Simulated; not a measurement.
**Trial structures of HfSiO4**

HfSiO4 was placed in 5 structures, taken from a database of computed structures, borrowed from other compounds or built from prototypes, and relaxed with PBEsol and then r2SCAN+rVV10, symmetry kept. Energies are static, from a final single point; gaps are the least over its mesh and special points. Computed values for non-magnetic cells; some structures come from databases, others from prototypes and may be hypothetical.

```
                            start   ends in  volume (Å³/atom)  energy, r2SCAN+rVV10 (meV/atom)  gap, r2SCAN+rVV10 (eV)        shaken (PBEsol)
             CaPbI4 type (No. 12)      C2/m             11.24                              591                    3.38  distorts, same energy
            NaHoF4 type (No. 123)    P4/mmm              9.34                              922                    0.46          falls 561 meV
database cell I4_1/amd (12 atoms)  I4_1/amd             10.71                                0                    6.03     returns (12 atoms)
           NdInCu4 type (No. 216)     F-43m             10.20                             3928                   metal         falls 3267 meV
            RbAlF4 type (No. 123)    P4/mmm             10.25                             1343                   metal          falls 913 meV
```
Energies count from the lowest cell; the last column tells what a randomly displaced small cell does when relaxed without symmetry, which tests only the distortions that fit it.

Of the symmetric cells the lowest is the one started from database cell I4_1/amd (12 atoms), which ends in I4_1/amd (No. 141), 591 meV an atom below the next (CaPbI4 type (No. 12)). Other structures, not tried here, could lie lower.

The falls are PBEsol's, in meV an atom on the shaken cell's own mesh; a cell that falls isn't a minimum, and its place in the table may change once it distorts.

The cells in order of energy (the first three):
- database cell I4_1/amd (12 atoms): I4_1/amd, 10.71 Å³ an atom. Hf is surrounded by 8 O at 2.11–2.26 Å; Si is surrounded by 4 O at 1.62 Å; O is surrounded by 1 Si at 1.62 Å and 2 Hf at 2.11–2.26 Å.
- CaPbI4 type (No. 12): C2/m, 11.24 Å³ an atom. Around Hf lie 6 O at 2.05–2.10 Å; around Si lie 6 O at 1.76–1.90 Å; around O lie 2 Si at 1.90 Å and 1 Hf at 2.10 Å; around O lie 1 Si at 1.76 Å and 2 Hf at 2.05 Å.
- NaHoF4 type (No. 123): P4/mmm, 9.34 Å³ an atom. Hf has 8 O at 2.14 Å; Si has 8 O at 2.04 Å; O has 2 Si at 2.04 Å and 2 Hf at 2.14 Å.

The lowest symmetric cell:
```
CELL_PARAMETERS angstrom
-3.28268 3.28268 2.98276
3.28268 -3.28268 2.98276
3.28268 3.28268 -2.98276
ATOMIC_POSITIONS crystal
Hf 0.00000 0.00000 0.00000
Hf 0.75000 0.25000 0.50000
Si 0.25000 0.75000 0.50000
Si 0.50000 0.50000 0.00000
O 0.13496 0.31987 0.81509
O 0.06987 0.75478 0.68491
O 0.06987 0.38496 0.31509
O 0.50478 0.31987 0.18491
O 0.68013 0.49522 0.81509
O 0.61504 0.93013 0.68491
O 0.24522 0.93013 0.31509
O 0.68013 0.86504 0.18491
```

No spin-orbit coupling is included; it can move band edges with weight on the heavy atoms by tenths of an eV.

Wall time of the runs with 6 to 12 atoms in the input: r2SCAN+rVV10 single point (5 runs), 8.2 to 36 s each on 2 threads, plus one NVIDIA H100 GPU for one of the runs; r2SCAN+rVV10 relaxation (5 runs), 23 s to 2.1 min each on 2 threads, plus one NVIDIA H100 GPU for one of the runs; PBEsol relaxation (10 runs), 9.5 s to 11 min each on 2 threads, plus one NVIDIA H100 GPU for 6 of the runs. They ran on 2 threads of AMD EPYC 7R13 (Zen 3), plus one NVIDIA H100 GPU for 8 of the runs. The times give a sense of scale, and aren't a controlled comparison. The hosts were shared with other jobs. The program was a development build.
